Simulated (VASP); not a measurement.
Write the native input for VASP 6.6.1 that does the following.

```
Task                   : single point
Functional             : PBE
Potentials or basis    : VASP PAW PBE potentials, release 64 (Se, Ge_d)
Cutoff                 : 520 eV
k mesh                 : 5 × 5 × 5
Occupations            : fermi-dirac, width 0.03 eV
Spin                   : no spin polarisation
Dipole correction      : no
Further INCAR settings : ALGO = Normal; EDIFF = 1e-07; NBANDS = 17
```

The structure of GeSe lies in POSCAR:

```
GeSe
1.0
    0.0000000000      2.8084536552      2.8084536552
    2.8084536552      0.0000000000      2.8084536552
    2.8084536552      2.8084536552      0.0000000000
Se Ge
1 1
Direct
    0.5000000000      0.5000000000      0.5000000000
    0.0000000000      0.0000000000      0.0000000000
```

Measurements of this composition are mostly on another form, of space group No. 62.

The input as run:

INCAR

```
SYSTEM = GeSe
PREC = Accurate
ENCUT = 520
EDIFF = 1E-7
ISMEAR = -1
SIGMA = 0.03
LREAL = .False.
LASPH = .True.
NELM = 100
ALGO = Normal
ISIF = 2
LWAVE = .False.
LCHARG = .False.
GGA = PE
NBANDS = 17
```

KPOINTS

```
Automatic mesh
0
Gamma
  5 5 5
  0 0 0
```

Potentials or basis: VASP PAW PBE potentials, release 64 (Se, Ge_d).

Command:

```console
$ cat potpaw_PBE.64/Se/POTCAR potpaw_PBE.64/Ge_d/POTCAR > POTCAR
$ mpirun -np 1 vasp_std > vasp.out
```

It gave:

```yaml
Pressure: 1.5 GPa
```

It took 5.6 s on 1 thread of Intel(R) Xeon(R) 6975P-C (Granite Rapids), on a shared host, peak memory 0.16 GiB.
